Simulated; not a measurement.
## Two states of SrCuO$_{2}$

```
Sr Cu O
1.0
     1.79383    8.21487    0.00000
     1.79383   -8.21487    0.00000
     0.00000    0.00000   -3.94592
Sr Cu O
2 2 4
Direct
  0.33140 0.66860 0.75000
  0.66860 0.33140 0.25000
  0.06100 0.93900 0.75000
  0.93900 0.06100 0.25000
  0.94500 0.05500 0.75000
  0.05500 0.94500 0.25000
  0.17800 0.82200 0.75000
  0.82200 0.17800 0.25000
```

Method: r2SCAN, with U_eff = 3.73 eV on Cu d (all-electron-ortho-atomic projectors); PAW, plane waves to 500 eV, 5×5×5 Γ-centred mesh, fermi-dirac occupations (width 0.1 eV), atoms fixed.

State A: Cu3 up, Cu4 down (collinear spin). State B: Cu3 up, Cu4 up (collinear spin).

Q: Which state is lower, and how do they differ?

A: State B is lower by 3.2 meV an atom at zero smearing.

```csv
state,free energy (meV/atom),largest moment in a small sphere (μB),net moment (μB/cell),gap on mesh (eV),pressure (GPa),largest force (eV/Å)
A,3.2,0.67,0.00,0.52,-1.2,0.24
B,0.0,0.66,1.95,0.30,-1.2,0.25
```

Origin: a database entry at a rescaled volume. Caveats: an odd or shifted mesh can miss the band edges, so this level's true gap may be smaller.

Timing: of two timed runs behind this (inputs of 8 atoms), the shorter took 98 s of wall time and the longer 1.9 min, on one thread of AMD EPYC 9R14 (Zen 4). Launch command: `dft run input.yaml --threads 1 --pin off --max-ram 2560MiB --backend cpu --events-out ev --progress --plain --runs-dir out`. The hosts were shared, so the times are rough. The program was a development build.
